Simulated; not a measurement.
**Computed properties of Zr₂Au**

```
Zr Au
1.0
    -1.63600    1.63600    5.75000
     1.63600   -1.63600    5.75000
     1.63600    1.63600   -5.75000
Zr Au
2 1
Cartesian
  0.0000 0.0000 3.9100
  0.0000 0.0000 7.5900
  0.0000 0.0000 0.0000
```

Atoms are numbered in the order listed.

The cell is COD entry 1510330, as deposited and not checked against the literature; nothing was relaxed.

Spin polarisation is left out, and whether a magnetic state lies lower isn't shown here.

No spin–orbit coupling, which matters for the heavy atoms here.

The calculation used DFT, PBEsol, all-electron LAPW, scalar-relativistic.

Settings: a Γ-centred 17×17×17 k mesh, Fermi–Dirac smearing of 0.05 eV, basis error target 0.5 meV/atom, no spin polarisation.

```
Stress xx, yy, zz (compression positive) : -0.20, -0.20, 0.00 GPa
Pressure at this cell                    : -0.14 GPa
Band gap                                 : none: with an odd electron count and no spin polarisation the bands can't all be full, a metal in this set-up (in compounds, spin order or a distortion in a larger cell can open a gap)
Volume per atom                          : 20.52 Å³
```

Problem. Predict this quantity. Largest force.

Solution. 0.047 eV/Å on Zr1.

Problem. Density of states at the Fermi level (0.2 eV bin): what does the calculation give?

Solution. 1.37 states/eV per cell.

Problem. Give the computed value. Löwdin charges (with 0.34 e of the cell spilling out of the atomic basis, so their sizes and signs hang on that basis).

Solution. Zr1 0.00, Au3 0.35 e.

Time and hardware: the run behind this (3 atoms in its input) took 6.7 min on one thread of Intel Xeon Platinum 8259CL (Skylake/Cascade Lake), with a peak memory of 2.6 GiB. Launch command: `dft run input.yaml --threads 1 --pin off --max-ram 4096MiB --backend cpu --events-out ev --progress --plain --runs-dir out`. The host was shared, and the program was a development build.
